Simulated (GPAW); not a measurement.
# Zn (P6_3/mmc) in GPAW: settings compared

One crystal, Zn, is run at these levels: PBEsol+D3, PBEsol+D3(BJ), PBEsol+D3(BJ)+ATM, PBEsol+D4; tasks: relaxation of cell and atoms.

All numbers are computed with GPAW 26.7.0; they aren't measurements. Logs are shortened: lines on timing, memory, paths and dates and some standing lists are left out, and cuts for length are marked. The log counts tension as positive stress, the text compression.

## (1) The structure

The structure is hexagonal, space group P6_3/mmc (No. 194). The conventional cell has a = 2.670 Å, b = 2.670 Å, c = 4.966 Å, α = 90.00°, β = 90.00°, γ = 120.00°. Zn (site symmetry -6m2) has 12 Zn at 2.67 to 2.92 Å as nearest neighbours.

## (2) Relaxation of cell and atoms, PBEsol+D3

Input file run.py:

```python
from ase import Atoms
from ase.calculators.mixing import SumCalculator
from ase.filters import FrechetCellFilter
from ase.io import write
from ase.optimize import BFGS
from dftd3.ase import DFTD3
from gpaw import GPAW, PW, setup_paths

setup_paths.insert(0, '.')

atoms = Atoms(['Zn', 'Zn'],
              cell=[[2.67, 0.0, 0.0],
                    [-1.335, 2.3122878281, 0.0],
                    [0.0, 0.0, 4.966]],
              scaled_positions=[[0.6666666667, 0.3333333333, 0.75],
                                [0.3333333333, 0.6666666667, 0.25]],
              pbc=True)

calc = GPAW(mode=PW(600),
            xc='PBEsol',
            kpts={'size': (10, 10, 5), 'gamma': True},
            occupations={'name': 'fermi-dirac', 'width': 0.05},
            nbands=21,
            convergence={'density': 1e-05, 'forces': 0.0001},
            maxiter=150,
            txt='gpaw.txt')
atoms.calc = SumCalculator([calc, DFTD3(method='pbesol', damping='d3zero')])
opt = BFGS(FrechetCellFilter(atoms), trajectory='relax.traj', logfile='-')
done = opt.run(fmax=0.02, steps=60)
calc.write('gs.gpw')
write('result.traj', atoms)
print('Converged:', done)
print('Cell:', atoms.cell.cellpar().round(4))
print('Volume:', round(atoms.get_volume(), 4))
print(atoms.get_scaled_positions().round(5))
```

Potentials or basis: PAW data sets generated in the run's folder for this functional, pw.

Run with:

```console
gpaw-setup -f PBEsol Zn
OMP_NUM_THREADS=1 python run.py
```

gpaw.txt:

```text
__  _  _
 | _ |_)|_||  |
 |__||  | ||/\| - 26.7.0

Input parameters:
  mode=PW(ecut=600.0),
  convergence={'density': 1e-05, 'forces': 0.0001},
  kpts=MonkhorstPack(size=(10, 10, 5), gamma=True),
  maxiter=150,
  nbands=21,
  occupations=Occupations(name='fermi-dirac', width=0.05),
  xc=XC(name='PBEsol')

Diagonalizing LCAO Hamiltonian
Converting LCAO to pw mode

          Zn

        Zn

Atoms  # Å, Bohr magnetons
|   | symbol |         x |        y |        z |    initial magnetic moments |
|---|--------|-----------|----------|----------|-----------------------------|
| 0 |     Zn |  1.335000 | 0.770763 | 3.724500 | ( 0.0000,  0.0000,  0.0000) |
| 1 |     Zn | -0.000000 | 1.541525 | 1.241500 | ( 0.0000,  0.0000,  0.0000) |

Unit cell  # Å
| periodic |         x |        y |        z |  lengths |     angles |
|----------|-----------|----------|----------|----------|------------|
|      yes |  2.670000 | 0.000000 | 0.000000 | 2.670000 |  90.000000 |
|      yes | -1.335000 | 2.312288 | 0.000000 | 2.670000 |  90.000000 |
|      yes |  0.000000 | 0.000000 | 4.966000 | 4.966000 | 120.000000 |

Number of symmetries: 12
Symmetry operations  # r_c * U_cc + t_c -> r_c
|    | kind |            matrix            |
|----|------|------------------------------|
|  0 |  σ   |  1, 1, 0,  0,-1, 0,  0, 0, 1 |
|  1 |  S6  |  1, 1, 0, -1, 0, 0,  0, 0,-1 |
|  2 |  E   |  1, 0, 0,  0, 1, 0,  0, 0, 1 |
|  3 |  C2  |  1, 0, 0, -1,-1, 0,  0, 0,-1 |
|  4 |  C2  |  0, 1, 0,  1, 0, 0,  0, 0,-1 |
|  5 |  C3  |  0, 1, 0, -1,-1, 0,  0, 0, 1 |
|  6 |  S6  |  0,-1, 0,  1, 1, 0,  0, 0,-1 |
|  7 |  σ   |  0,-1, 0, -1, 0, 0,  0, 0, 1 |
|  8 |  σ   | -1, 0, 0,  1, 1, 0,  0, 0, 1 |
|  9 |  i   | -1, 0, 0,  0,-1, 0,  0, 0,-1 |
| 10 |  C3  | -1,-1, 0,  1, 0, 0,  0, 0, 1 |
| 11 |  C2  | -1,-1, 0,  0, 1, 0,  0, 0,-1 |
[... 168 lines left out ...]
Stress tensor  # eV/Ang^3
|         x |         y |         z |
|-----------|-----------|-----------|
|  0.041560 | -0.000000 |  0.000000 |
| -0.000000 |  0.041560 | -0.000000 |
|  0.000000 | -0.000000 |  0.028515 |

Forces  # eV/Ang
|        x |       y |        z |
|----------|---------|----------|
|  0.00000 | 0.00000 |  0.00001 |  # Zn   0
| -0.00000 | 0.00000 | -0.00001 |  # Zn   1

Interpolating wave functions to new cell

          Zn

        Zn

Atoms  # Å, Bohr magnetons
|   | symbol |         x |        y |        z |    initial magnetic moments |
|---|--------|-----------|----------|----------|-----------------------------|
| 0 |     Zn |  1.325960 | 0.765543 | 3.706121 | ( 0.0000,  0.0000,  0.0000) |
| 1 |     Zn | -0.000000 | 1.531086 | 1.235373 | ( 0.0000,  0.0000,  0.0000) |

Unit cell  # Å
| periodic |         x |         y |        z |  lengths |     angles |
|----------|-----------|-----------|----------|----------|------------|
|      yes |  2.651920 | -0.000000 | 0.000000 | 2.651920 |  90.000000 |
|      yes | -1.325960 |  2.296630 | 0.000000 | 2.651920 |  90.000000 |
|      yes |  0.000000 |  0.000000 | 4.941494 | 4.941494 | 120.000000 |

Number of symmetries: 12
Symmetry operations  # r_c * U_cc + t_c -> r_c
|    | kind |            matrix            |
|----|------|------------------------------|
|  0 |  σ   |  1, 1, 0,  0,-1, 0,  0, 0, 1 |
|  1 |  S6  |  1, 1, 0, -1, 0, 0,  0, 0,-1 |
|  2 |  E   |  1, 0, 0,  0, 1, 0,  0, 0, 1 |
|  3 |  C2  |  1, 0, 0, -1,-1, 0,  0, 0,-1 |
|  4 |  C2  |  0, 1, 0,  1, 0, 0,  0, 0,-1 |
|  5 |  C3  |  0, 1, 0, -1,-1, 0,  0, 0, 1 |
|  6 |  S6  |  0,-1, 0,  1, 1, 0,  0, 0,-1 |
|  7 |  σ   |  0,-1, 0, -1, 0, 0,  0, 0, 1 |
|  8 |  σ   | -1, 0, 0,  1, 1, 0,  0, 0, 1 |
|  9 |  i   | -1, 0, 0,  0,-1, 0,  0, 0,-1 |
| 10 |  C3  | -1,-1, 0,  1, 0, 0,  0, 0, 1 |
| 11 |  C2  | -1,-1, 0,  0, 1, 0,  0, 0,-1 |
[... 166 lines left out ...]
Stress tensor  # eV/Ang^3
|         x |         y |         z |
|-----------|-----------|-----------|
|  0.032333 |  0.000000 | -0.000000 |
|  0.000000 |  0.032333 | -0.000000 |
| -0.000000 | -0.000000 |  0.023804 |

Forces  # eV/Ang
|        x |        y |        z |
[... 38 lines left out ...]
| 0 |     Zn |  1.282671 | 0.740550 | 3.607199 | ( 0.0000,  0.0000,  0.0000) |
| 1 |     Zn | -0.000000 | 1.481101 | 1.202398 | ( 0.0000,  0.0000,  0.0000) |
[... 190 lines left out ...]
Stress tensor  # eV/Ang^3
|         x |         y |         z |
|-----------|-----------|-----------|
| -0.029884 | -0.000000 | -0.000000 |
| -0.000000 | -0.029884 |  0.000000 |
|  0.000000 |  0.000000 | -0.010342 |

Forces  # eV/Ang
|        x |        y |        z |
|----------|----------|----------|
| -0.00000 |  0.00000 | -0.00001 |  # Zn   0
|  0.00000 | -0.00000 |  0.00001 |  # Zn   1

Interpolating wave functions to new cell

          Zn

        Zn

Atoms  # Å, Bohr magnetons
|   | symbol |         x |        y |        z |    initial magnetic moments |
|---|--------|-----------|----------|----------|-----------------------------|
| 0 |     Zn |  1.281690 | 0.739984 | 3.600277 | ( 0.0000,  0.0000,  0.0000) |
| 1 |     Zn | -0.000000 | 1.479968 | 1.200090 | ( 0.0000,  0.0000,  0.0000) |
[... 189 lines left out ...]
Stress tensor  # eV/Ang^3
|         x |         y |         z |
|-----------|-----------|-----------|
| -0.031990 | -0.000000 |  0.000000 |
| -0.000000 | -0.031990 |  0.000000 |
|  0.000000 | -0.000000 | -0.012747 |

Forces  # eV/Ang
|        x |       y |        z |
|----------|---------|----------|
|  0.00000 | 0.00000 | -0.00001 |  # Zn   0
| -0.00000 | 0.00000 |  0.00001 |  # Zn   1

Interpolating wave functions to new cell

          Zn

        Zn

Atoms  # Å, Bohr magnetons
|   | symbol |         x |        y |        z |    initial magnetic moments |
|---|--------|-----------|----------|----------|-----------------------------|
| 0 |     Zn |  1.281214 | 0.739709 | 3.577241 | ( 0.0000,  0.0000,  0.0000) |
| 1 |     Zn | -0.000000 | 1.479418 | 1.192413 | ( 0.0000,  0.0000,  0.0000) |
[... 189 lines left out ...]
Stress tensor  # eV/Ang^3
|         x |         y |         z |
|-----------|-----------|-----------|
| -0.034313 | -0.000000 |  0.000000 |
| -0.000000 | -0.034313 | -0.000000 |
|  0.000000 | -0.000000 | -0.020156 |

Forces  # eV/Ang
|        x |       y |        z |
|----------|---------|----------|
| -0.00000 | 0.00000 |  0.00000 |  # Zn   0
|  0.00000 | 0.00000 | -0.00000 |  # Zn   1

Interpolating wave functions to new cell

          Zn

        Zn

Atoms  # Å, Bohr magnetons
|   | symbol |         x |        y |        z |    initial magnetic moments |
|---|--------|-----------|----------|----------|-----------------------------|
| 0 |     Zn |  1.282827 | 0.740641 | 3.564281 | ( 0.0000,  0.0000,  0.0000) |
| 1 |     Zn | -0.000000 | 1.481281 | 1.188093 | ( 0.0000,  0.0000,  0.0000) |
[... 134 lines left out ...]
SCF iterations
|iter     | |      energy | eigst |  dens |force |
|---------|-|-------------|-------|-------|------|
|iter:   1| |   -3.329191 | -1.78 |       |      |
|iter:   2| |   -3.329165 | -3.99 | -2.85 |      |
|iter:   3| |   -3.328941c| -4.75 | -2.88 |      |
|iter:   4| |   -3.328930c| -5.84 | -3.52 |      |
|iter:   5| |   -3.328931c| -7.60c| -4.41 |      |
|iter:   6| |   -3.328930c| -8.37c| -4.91 |      |
|iter:   7| |   -3.328930c| -9.72c| -5.60c|      |
|iter:   8| |   -3.328930c|-10.39c| -6.36c|-6.68c|

Converged in 8 steps
Energy contributions relative to reference atoms: (reference = -97645.491220)

Energy contributions:
  Kinetic:          -3.154023
  Coulomb:           7.230184
  Zero:             -0.075942
  External:          0.000000
  Xc:               -7.327598
  Entropy:          -0.003102
  Spinorbit:         0.000000
  ----------------------------
  Free energy:      -3.330482
  Extrapolated:     -3.328930
[... 29 lines left out ...]
Stress tensor  # eV/Ang^3
|         x |         y |         z |
|-----------|-----------|-----------|
| -0.032440 | -0.000000 |  0.000000 |
| -0.000000 | -0.032440 | -0.000000 |
|  0.000000 |  0.000000 | -0.023607 |

Forces  # eV/Ang
|        x |        y |        z |
|----------|----------|----------|
| -0.00000 | -0.00000 |  0.00001 |  # Zn   0
|  0.00000 |  0.00000 | -0.00001 |  # Zn   1

Interpolating wave functions to new cell

          Zn

        Zn

Atoms  # Å, Bohr magnetons
|   | symbol |         x |        y |        z |    initial magnetic moments |
|---|--------|-----------|----------|----------|-----------------------------|
| 0 |     Zn |  1.284649 | 0.741692 | 3.559386 | ( 0.0000,  0.0000,  0.0000) |
| 1 |     Zn | -0.000000 | 1.483384 | 1.186461 | ( 0.0000,  0.0000,  0.0000) |
[... 189 lines left out ...]
Stress tensor  # eV/Ang^3
|         x |         y |         z |
|-----------|-----------|-----------|
| -0.029728 | -0.000000 |  0.000000 |
| -0.000000 | -0.029728 | -0.000000 |
|  0.000000 |  0.000000 | -0.024304 |

Forces  # eV/Ang
|        x |        y |        z |
|----------|----------|----------|
|  0.00000 | -0.00000 |  0.00001 |  # Zn   0
| -0.00000 |  0.00000 | -0.00001 |  # Zn   1

# Writing to gs.gpw (mode='')
```

Wall time 4 min (1 thread of Intel Xeon at 2.50GHz (Skylake/Cascade Lake), shared host); peak memory 0.26 GiB.

Results:

- Free energy: -3.9551 eV
- Relaxed volume: 13.57 Å³/atom
- Relaxed cell: a = 2.569 Å, b = 2.569 Å, c = 4.746 Å, α = 90.00°, β = 90.00°, γ = 120.00°
- Space group after relaxing (to 0.05 Å): P6_3/mmc (No. 194)
- Energy gained by relaxing: 55.0 meV/atom
- Ionic steps: 8
- Pressure after relaxing: 0.1 GPa
- Band gap on the k mesh: none (metal or under the smearing width)
- Dispersion energy per atom: -0.312 eV

Step by step:
```
step  energy change (eV)  largest force (eV/Å)  pressure (GPa)  volume (Å³)
   1              0.0000                0.0000           -9.04        30.66
   2             -0.0304                0.0000           -7.99        30.10
   3             -0.1025                0.0000            2.41        26.70
   4             -0.1081                0.0000           -0.55        27.41
   5             -0.1086                0.0000           -0.23        27.32
   6             -0.1096                0.0000            0.34        27.12
   7             -0.1100                0.0000            0.32        27.09
   8             -0.1100                0.0000            0.08        27.13
```

Final structure:
```xyz
2
Lattice="2.5693 0.0000 0.0000 -1.2846 2.2251 0.0000 0.0000 0.0000 4.7458" Properties=species:S:1:pos:R:3 pbc="T T T"
Zn    1.2846    0.7417    3.5594
Zn    0.0000    1.4834    1.1865
```

Levels at points of the mesh, in eV from the Fermi level:
| k point | band 9 | band 10 | band 11 | band 12 | band 13 | band 14 | band 15 | band 16 |
| --- | --- | --- | --- | --- | --- | --- | --- | --- |
| (0.00, 0.00, 0.00) | -7.42 | -7.16 | -7.16 | -4.17 | -2.79 | 14.84 | 18.44 | 18.83 |
| (0.50, 0.50, 0.00) | -6.95 | -6.93 | -3.17 | -2.19 | 3.01 | 3.69 | 4.91 | 6.03 |

Caveat: the real-space grid changes only in steps as the cell moves; pairwise dispersion overbinds metals, which lowers pressure and volume.

## (3) Relaxation of cell and atoms, PBEsol+D3(BJ)

run.py: that of step 2 with these lines changed.

```diff
@@ -26,3 +26,3 @@
             txt='gpaw.txt')
-atoms.calc = SumCalculator([calc, DFTD3(method='pbesol', damping='d3zero')])
+atoms.calc = SumCalculator([calc, DFTD3(method='pbesol', damping='d3bj')])
 opt = BFGS(FrechetCellFilter(atoms), trajectory='relax.traj', logfile='-')
```

Potentials or basis: PAW data sets generated in the run's folder for this functional, pw.

Run with:

```console
gpaw-setup -f PBEsol Zn
OMP_NUM_THREADS=1 python run.py
```

Run time: 4.8 min. Hardware: 1 thread of Intel Xeon at 2.50GHz (Skylake/Cascade Lake), shared host; peak memory 0.26 GiB.

Results (log left out):

```
Free energy                            : -4.1379 eV
Relaxed volume                         : 13.49 Å³/atom
Relaxed cell                           : a = 2.571 Å, b = 2.571 Å, c = 4.711 Å, α = 90.00°, β = 90.00°, γ = 120.00°
Space group after relaxing (to 0.05 Å) : P6_3/mmc (No. 194)
Energy gained by relaxing              : 61.7 meV/atom
Ionic steps                            : 8
Pressure after relaxing                : 0.0 GPa
Band gap on the k mesh                 : none (metal or under the smearing width)
Dispersion energy per atom             : -0.405 eV
```

Stress tensor (GPa, compression positive):
```
 0.05  0.00  0.00
 0.00  0.05  0.00
 0.00  0.00 -0.04
```

The path:
| step | energy change (eV) | largest force (eV/Å) | pressure (GPa) | volume (Å³) |
| --- | --- | --- | --- | --- |
| 1 | 0.0000 | 0.0000 | -9.76 | 30.66 |
| 2 | -0.0350 | 0.0000 | -8.58 | 30.05 |
| 3 | -0.1151 | 0.0000 | 2.51 | 26.56 |
| 4 | -0.1209 | 0.0000 | -0.51 | 27.26 |
| 5 | -0.1215 | 0.0000 | -0.24 | 27.18 |
| 6 | -0.1232 | 0.0000 | 0.38 | 26.94 |
| 7 | -0.1234 | 0.0000 | 0.22 | 26.95 |
| 8 | -0.1234 | 0.0000 | 0.02 | 26.97 |

Final structure:
```
CELL_PARAMETERS angstrom
2.57130 0.00000 0.00000
-1.28565 2.22681 0.00000
0.00000 0.00000 4.71063
ATOMIC_POSITIONS crystal
Zn 0.66667 0.33333 0.75000
Zn 0.33333 0.66667 0.25000
```

Levels at points of the mesh, in eV from the Fermi level:
| k point | band 8 | band 9 | band 10 | band 11 | band 12 | band 13 | band 14 | band 15 | band 16 | band 17 |
| --- | --- | --- | --- | --- | --- | --- | --- | --- | --- | --- |
| (0.00, 0.00, 0.00) | -7.53 | -7.53 | -7.25 | -7.25 | -4.24 | -2.77 | 15.11 | 18.62 | 18.65 | 18.65 |
| (0.50, 0.50, 0.00) | -7.25 | -7.05 | -7.02 | -3.30 | -2.31 | 3.00 | 3.62 | 4.92 | 5.98 | 10.62 |

Caveat: the real-space grid changes only in steps as the cell moves; pairwise dispersion overbinds metals, which lowers pressure and volume.

## (4) Relaxation of cell and atoms, PBEsol+D3(BJ)+ATM

run.py: that of step 3 with these lines changed.

```diff
@@ -26,3 +26,3 @@
             txt='gpaw.txt')
-atoms.calc = SumCalculator([calc, DFTD3(method='pbesol', damping='d3bj')])
+atoms.calc = SumCalculator([calc, DFTD3(damping='d3bj', params_tweaks=dict(method='pbesol', atm=True))])
 opt = BFGS(FrechetCellFilter(atoms), trajectory='relax.traj', logfile='-')
```

Run with:

```console
gpaw-setup -f PBEsol Zn
OMP_NUM_THREADS=1 python run.py
```

Run time: 4 min. Hardware: 1 thread of Intel Xeon at 2.50GHz (Skylake/Cascade Lake), shared host; peak memory 0.24 GiB.

Results (log left out):

```
Free energy                            : -4.0450 eV
Relaxed volume                         : 13.64 Å³/atom
Relaxed cell                           : a = 2.577 Å, b = 2.577 Å, c = 4.743 Å, α = 90.00°, β = 90.00°, γ = 120.00°
Space group after relaxing (to 0.05 Å) : P6_3/mmc (No. 194)
Energy gained by relaxing              : 51.6 meV/atom
Ionic steps                            : 7
Pressure after relaxing                : 0.1 GPa
Band gap on the k mesh                 : none (metal or under the smearing width)
Dispersion energy per atom             : -0.355 eV
```

Stress tensor (GPa, compression positive):
```
 0.16  0.00  0.00
 0.00  0.16  0.00
 0.00  0.00 -0.02
```

The path:
```
step  energy change (eV)  largest force (eV/Å)  pressure (GPa)  volume (Å³)
   1              0.0000                0.0000           -8.99        30.66
   2             -0.0297                0.0000           -7.86        30.10
   3             -0.0974                0.0000            1.99        26.94
   4             -0.1014                0.0000           -0.40        27.51
   5             -0.1019                0.0000           -0.22        27.46
   6             -0.1032                0.0000            0.25        27.25
   7             -0.1033                0.0000            0.10        27.27
```

Final structure:
```
Zn
1.0
     2.57669    0.00000    0.00000
    -1.28834    2.23148    0.00000
     0.00000    0.00000    4.74317
Zn
2
Cartesian
  1.2883 0.7438 3.5574
  0.0000 1.4877 1.1858
```

Levels at points of the mesh, in eV from the Fermi level:
```tsv
k point	band 8	band 9	band 10	band 11	band 12	band 13	band 14	band 15	band 16	band 17
(0.00, 0.00, 0.00)	-7.45	-7.45	-7.18	-7.18	-4.15	-2.79	14.88	18.44	18.65	18.65
(0.50, 0.50, 0.00)	-7.19	-6.98	-6.95	-3.19	-2.24	2.98	3.65	4.86	5.99	10.67
```

Caveat: the real-space grid changes only in steps as the cell moves; pairwise dispersion overbinds metals, which lowers pressure and volume.

## (5) Relaxation of cell and atoms, PBEsol+D4

run.py: that of step 4 with these lines changed.

```diff
@@ -5,3 +5,3 @@
 from ase.optimize import BFGS
-from dftd3.ase import DFTD3
+from dftd4.ase import DFTD4
 from gpaw import GPAW, PW, setup_paths
@@ -26,3 +26,3 @@
             txt='gpaw.txt')
-atoms.calc = SumCalculator([calc, DFTD3(damping='d3bj', params_tweaks=dict(method='pbesol', atm=True))])
+atoms.calc = SumCalculator([calc, DFTD4(method='pbesol')])
 opt = BFGS(FrechetCellFilter(atoms), trajectory='relax.traj', logfile='-')
```

Run with:

```console
gpaw-setup -f PBEsol Zn
OMP_NUM_THREADS=1 python run.py
```

Run time: 3.5 min. Hardware: 1 thread of Intel Xeon at 2.50GHz (Skylake/Cascade Lake), shared host; peak memory 0.24 GiB.

It converged, with:

```
Free energy                            : -3.7485 eV
Relaxed volume                         : 13.84 Å³/atom
Relaxed cell                           : a = 2.586 Å, b = 2.586 Å, c = 4.779 Å, α = 90.00°, β = 90.00°, γ = 120.00°
Space group after relaxing (to 0.05 Å) : P6_3/mmc (No. 194)
Energy gained by relaxing              : 39.0 meV/atom
Ionic steps                            : 6
Pressure after relaxing                : 0.1 GPa
Band gap on the k mesh                 : none (metal or under the smearing width)
Dispersion energy per atom             : -0.203 eV
```

Stress tensor (GPa, compression positive):
```
0.15 0.00 0.00
0.00 0.15 0.00
0.00 0.00 0.01
```

The path:
```
step  energy change (eV)  largest force (eV/Å)  pressure (GPa)  volume (Å³)
   1              0.0000                0.0000           -7.79        30.66
   2             -0.0224                0.0000           -6.79        30.17
   3             -0.0743                0.0000            1.40        27.44
   4             -0.0766                0.0000           -0.29        27.87
   5             -0.0769                0.0000           -0.20        27.84
   6             -0.0779                0.0000            0.10        27.67
```

Final structure:
```
CELL_PARAMETERS angstrom
2.58589 0.00000 0.00000
-1.29294 2.23944 0.00000
0.00000 0.00000 4.77896
ATOMIC_POSITIONS crystal
Zn 0.66667 0.33333 0.75000
Zn 0.33333 0.66667 0.25000
```

Levels at points of the mesh, in eV from the Fermi level:
```
           k point  band 9  band 10  band 11  band 12  band 13  band 14  band 15  band 16
(0.00, 0.00, 0.00)   -7.37    -7.11    -7.11    -4.05    -2.81    14.64    18.23    18.58
(0.50, 0.50, 0.00)   -6.91    -6.89    -3.09    -2.17     2.96     3.68     4.79     5.99
```

Caveat: the real-space grid changes only in steps as the cell moves; pairwise dispersion overbinds metals, which lowers pressure and volume.

## (6) The runs side by side

```csv
level,gap on the mesh (eV),pressure (GPa),relaxed volume (Å³/atom)
PBEsol+D3,none,0.1,13.57
PBEsol+D3(BJ),none,0.0,13.49
PBEsol+D3(BJ)+ATM,none,0.1,13.64
PBEsol+D4,none,0.1,13.84
```

Alike in all rows: task relaxation of cell and atoms; potentials or basis PAW data sets generated in the run's folder for this functional, pw; no spin polarisation; cell relaxed; k mesh 10 × 10 × 5; cutoff (eV) 600; smearing fermi-dirac 0.05 eV.

Caveats: the real-space grid changes only in steps as the cell moves; pairwise dispersion overbinds metals, which lowers pressure and volume.

Absolute energies hang on the potentials; compare differences alone.
